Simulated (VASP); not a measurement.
# InP: local potentials

InP, F-43m (no. 216), 2 atoms in the cell. PBEsol, local potentials; PAW potentials In_d, P (PBE set).

## Input

INCAR.step1:
```
PREC = Accurate
ENCUT = 750
EDIFF = 1E-6
ISMEAR = 0
SIGMA = 0.02
LASPH = T
LREAL = F
ALGO = Normal
NELM = 120
LWAVE = T
LCHARG = F
NBANDS = 16
KPAR = 2
GGA = PS
LVHAR = T
```

INCAR.step2, as INCAR.step1 but for:
```
- LWAVE = T
- LVHAR = T
+ ISTART = 1
+ LWAVE = F
+ LVTOT = T
```

KPOINTS:
```
Automatic mesh
0
Gamma
  11 11 11
  0 0 0
```

POSCAR:
```
InP
1.0
    0.0000000000      2.9305000000      2.9305000000
    2.9305000000      0.0000000000      2.9305000000
    2.9305000000      2.9305000000      0.0000000000
In P
1 1
Direct
    0.0000000000      0.0000000000      0.0000000000
    0.7500000000      0.7500000000      0.7500000000
```

Commands (each step's output is kept before the next begins):
```
cat potpaw_PBE.64/In_d/POTCAR potpaw_PBE.64/P/POTCAR > POTCAR
cp INCAR.step1 INCAR
mpirun -np 2 vasp_std > vasp.out
cp INCAR.step2 INCAR
mpirun -np 2 vasp_std > vasp.out
```

## Result

- Top filled level over the potential at the emptiest point (eV): -3.80
- Mean exchange-correlation potential (eV): -9.48
- Exchange-correlation potential at the emptiest point (eV): -4.94

Limits: the top filled level is the valence top on the mesh where the run has a gap and the Fermi level where it has none, and both move with the k mesh.

VASP 6.6.1 took 22 s on 2 cores (Intel Xeon 6975P-C (Granite Rapids)), a shared host.
